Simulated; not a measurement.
Geometry optimisation: input, command and trajectory.

```yaml
crystal:
  lattice:
    - [6.221939399, -1.542079483, 0.0092874699]
    - [6.221939399, 1.542079483, 0.0092874699]
    - [-1.4035124253, 0.0, 5.7109539767]
  atoms:
    - { symbol: Ga, position: [0.0900225249, 0.0900225249, 0.7947427499] }
    - { symbol: Ga, position: [0.9099774751, 0.9099774751, 0.2052572501] }
    - { symbol: Ga, position: [0.6584542089, 0.6584542089, 0.3140204273] }
    - { symbol: Ga, position: [0.3415457911, 0.3415457911, 0.6859795727] }
    - { symbol: O, position: [0.1634652525, 0.1634652525, 0.1092079459] }
    - { symbol: O, position: [0.8365347475, 0.8365347475, 0.8907920541] }
    - { symbol: O, position: [0.1737166934, 0.1737166934, 0.5644611573] }
    - { symbol: O, position: [0.8262833066, 0.8262833066, 0.4355388427] }
    - { symbol: O, position: [0.495983597, 0.495983597, 0.2565644683] }
    - { symbol: O, position: [0.504016403, 0.504016403, 0.7434355317] }
basis:
  ecutwfc: 420
kpoints:
  mp_grid: { grid: [10, 10, 6] }
hamiltonian:
  xc: pbe
scf:
  occupations: { method: gaussian, width: 0.02 }
output:
  forces: true
  stress: true
  eigenvalues: true
relax:
  adjacent_minimum: "off"
  f_tol: 0.005
  max_steps: 80
  cell: { stress_tol: 0.05 }
```

```bash
dft run input.yaml --threads 2 --pin off --max-ram 5120MiB --backend cpu --events-out ev --progress --plain --runs-dir out
```

These are results of an electronic-structure code, DFT PBE, scalar-relativistic, plane waves, PAW, not measurements.

Of 6 frames 5 are shown, positions in Å and forces in eV/Å; the SCF threshold varies from step to step. Steps run on the plane waves of an earlier cell, with a Pulay correction in the pressure. The basis is chosen afresh for the last frame, the zero of the energies, and at times for earlier ones too; energy and pressure step there, also at an unchanged geometry.

```xyz
10
Lattice="6.2219 -1.5421 0.0093 6.2219 1.5421 0.0093 -1.4035 0.0000 5.7110" Properties=species:S:1:pos:R:3:forces:R:3 pbc="T T T" step=1 free_energy_over_end_meV_per_atom=0.01 pressure_GPa=0.03
Ga    0.0048    0.0000    4.5404   -0.0082    0.0000    0.0034
Ga   11.0356    0.0000    1.1891    0.0082    0.0000   -0.0034
Ga    7.7530    0.0000    1.8056    0.0064    0.0000    0.0063
Ga    3.2874    0.0000    3.9239   -0.0064    0.0000   -0.0063
O     1.8809    0.0000    0.6267    0.0045    0.0000    0.0054
O     9.1595    0.0000    5.1028   -0.0045    0.0000   -0.0054
O     1.3695    0.0000    3.2268    0.0045    0.0000   -0.0129
O     9.6709    0.0000    2.5027   -0.0045    0.0000    0.0129
O     5.8119    0.0000    1.4744   -0.0070    0.0000    0.0044
O     5.2285    0.0000    4.2551    0.0070    0.0000   -0.0044
10
Lattice="6.2236 -1.5423 0.0098 6.2236 1.5423 0.0098 -1.4034 0.0000 5.7086" Properties=species:S:1:pos:R:3:forces:R:3 pbc="T T T" step=2 free_energy_over_end_meV_per_atom=0.01 pressure_GPa=0.02
Ga    0.0044    0.0000    4.5382   -0.0056    0.0000    0.0037
Ga   11.0394    0.0000    1.1900    0.0056    0.0000   -0.0037
Ga    7.7555    0.0000    1.8056    0.0051    0.0000    0.0046
Ga    3.2883    0.0000    3.9225   -0.0051    0.0000   -0.0046
O     1.8816    0.0000    0.6266    0.0005    0.0000   -0.0005
O     9.1622    0.0000    5.1016   -0.0005    0.0000    0.0005
O     1.3702    0.0000    3.2255    0.0024    0.0000   -0.0080
O     9.6736    0.0000    2.5027   -0.0024    0.0000    0.0080
O     5.8137    0.0000    1.4753   -0.0065    0.0000   -0.0020
O     5.2301    0.0000    4.2528    0.0065    0.0000    0.0020
10
Lattice="6.2257 -1.5422 0.0108 6.2257 1.5422 0.0108 -1.4029 0.0000 5.7080" Properties=species:S:1:pos:R:3:forces:R:3 pbc="T T T" step=3 free_energy_over_end_meV_per_atom=0.01 pressure_GPa=-0.01
Ga    0.0047    0.0000    4.5379   -0.0026    0.0000    0.0010
Ga   11.0437    0.0000    1.1918    0.0026    0.0000   -0.0010
Ga    7.7586    0.0000    1.8070    0.0020    0.0000    0.0037
Ga    3.2898    0.0000    3.9227   -0.0020    0.0000   -0.0037
O     1.8824    0.0000    0.6267   -0.0007    0.0000   -0.0012
O     9.1660    0.0000    5.1029    0.0007    0.0000    0.0012
O     1.3713    0.0000    3.2253   -0.0008    0.0000   -0.0032
O     9.6771    0.0000    2.5044    0.0008    0.0000    0.0032
O     5.8161    0.0000    1.4763   -0.0037    0.0000   -0.0023
O     5.2323    0.0000    4.2533    0.0037    0.0000    0.0023
10
Lattice="6.2257 -1.5422 0.0108 6.2257 1.5422 0.0108 -1.4029 0.0000 5.7080" Properties=species:S:1:pos:R:3:forces:R:3 pbc="T T T" step=4 free_energy_over_end_meV_per_atom=0.00 pressure_GPa=0.00
Ga    0.0047    0.0000    4.5379   -0.0026    0.0000    0.0010
Ga   11.0437    0.0000    1.1918    0.0026    0.0000   -0.0010
Ga    7.7586    0.0000    1.8070    0.0020    0.0000    0.0037
Ga    3.2898    0.0000    3.9227   -0.0020    0.0000   -0.0037
O     1.8824    0.0000    0.6267   -0.0007    0.0000   -0.0012
O     9.1660    0.0000    5.1029    0.0007    0.0000    0.0012
O     1.3713    0.0000    3.2253   -0.0008    0.0000   -0.0032
O     9.6771    0.0000    2.5044    0.0008    0.0000    0.0032
O     5.8161    0.0000    1.4763   -0.0038    0.0000   -0.0023
O     5.2323    0.0000    4.2533    0.0038    0.0000    0.0023
10
Lattice="6.2274 -1.5418 0.0115 6.2274 1.5418 0.0115 -1.4027 0.0000 5.7077" Properties=species:S:1:pos:R:3:forces:R:3 pbc="T T T" step=6 free_energy_over_end_meV_per_atom=0.00 pressure_GPa=0.00
Ga    0.0051    0.0000    4.5381   -0.0008    0.0000    0.0010
Ga   11.0471    0.0000    1.1926    0.0008    0.0000   -0.0010
Ga    7.7608    0.0000    1.8085   -0.0008    0.0000   -0.0028
Ga    3.2913    0.0000    3.9222    0.0008    0.0000    0.0028
O     1.8830    0.0000    0.6271    0.0003    0.0000    0.0010
O     9.1691    0.0000    5.1036   -0.0003    0.0000   -0.0010
O     1.3718    0.0000    3.2252    0.0004    0.0000   -0.0004
O     9.6804    0.0000    2.5055   -0.0004    0.0000    0.0004
O     5.8178    0.0000    1.4765    0.0003    0.0000    0.0011
O     5.2343    0.0000    4.2542   -0.0003    0.0000   -0.0011
```

It took 2.2 min on 2 threads of Arm Neoverse V2, on a shared host, peak memory 0.92 GiB.